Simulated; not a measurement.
**Sr3CuIrO6: computed properties**

The calculation used an electronic-structure code, DFT PBE, scalar-relativistic, plane waves, PAW.

Plane waves to 420 eV, a k mesh through Γ of 6×6×6 on the computed 22-atom cell and Gaussian smearing (0.10 eV); collinear spin from starting moments 0 0 0 0 0 0 0.53 0.53 0.55 0.55 0.12 0.12 0.12 0.12 0.13 0.13 0.13 0.13 0 0 0 0 μB.

The structure is relaxed at this level of theory with its symmetry kept. Whether it is the stable form of this composition wasn't checked.

```cif
data_structure
_symmetry_space_group_name_H-M 'P 1'
_symmetry_Int_Tables_number 1
_cell_length_a 6.8009
_cell_length_b 6.8009
_cell_length_c 6.7512
_cell_angle_alpha 90.704
_cell_angle_beta 90.704
_cell_angle_gamma 92.078
_cell_volume 312.01
loop_
_atom_site_label
_atom_site_type_symbol
_atom_site_fract_x
_atom_site_fract_y
_atom_site_fract_z
_atom_site_occupancy
Sr1 Sr 0.60069 0.39931 0.25000 1
Sr2 Sr 0.39931 0.60069 0.75000 1
Sr3 Sr 0.10726 0.25892 0.37917 1
Sr4 Sr 0.74108 0.89274 0.12083 1
Sr5 Sr 0.89274 0.74108 0.62083 1
Sr6 Sr 0.25892 0.10726 0.87917 1
Cu1 Cu 0.81034 0.18966 0.75000 1
Cu2 Cu 0.18966 0.81034 0.25000 1
Ir1 Ir 0.00000 0.50000 0.00000 1
Ir2 Ir 0.50000 0.00000 0.50000 1
O1 O 0.78260 0.10142 0.46286 1
O2 O 0.89858 0.21740 0.03714 1
O3 O 0.21740 0.89858 0.53714 1
O4 O 0.10142 0.78260 0.96286 1
O5 O 0.60250 0.96933 0.78206 1
O6 O 0.03067 0.39750 0.71794 1
O7 O 0.39750 0.03067 0.21794 1
O8 O 0.96933 0.60250 0.28206 1
O9 O 0.42697 0.27728 0.56857 1
O10 O 0.72272 0.57303 0.93143 1
O11 O 0.57303 0.72272 0.43143 1
O12 O 0.27728 0.42697 0.06857 1
```

Problem. Formation energy from the elements' standard states (uncorrected)?

Solution. -1.879 eV/atom.

Problem. Density of states at the Fermi level?

Solution. 6.27 states/eV per cell.

Problem. Löwdin character within 0.5 eV of the Fermi level?

Solution. O 2p 41 %, Ir 5d 40 %, Cu 3d 14 %.

Problem. Total moment?

Solution. 3.89 μB per cell.

Problem. Site moments (μB; atoms counted from 1 over the whole cell)?

Solution. Cu (atom 7) 0.49, Cu (atom 8) 0.49, Ir (atom 9) 0.50, Ir (atom 10) 0.50, O (atom 11) 0.11, O (atom 12) 0.11, O (atom 13) 0.11, O (atom 14) 0.11, O (atom 15) 0.12, O (atom 16) 0.12, O (atom 17) 0.12, O (atom 18) 0.12, O (atom 19) 0.10, O (atom 20) 0.10, O (atom 21) 0.10, O (atom 22) 0.10.

Spin-orbit coupling is left out, which matters for the bands of heavy elements.

Only this magnetic start was tried.

Cost: 1 run of about 24 core-minutes, on Intel Xeon 6975P-C (Granite Rapids) (shared hosts).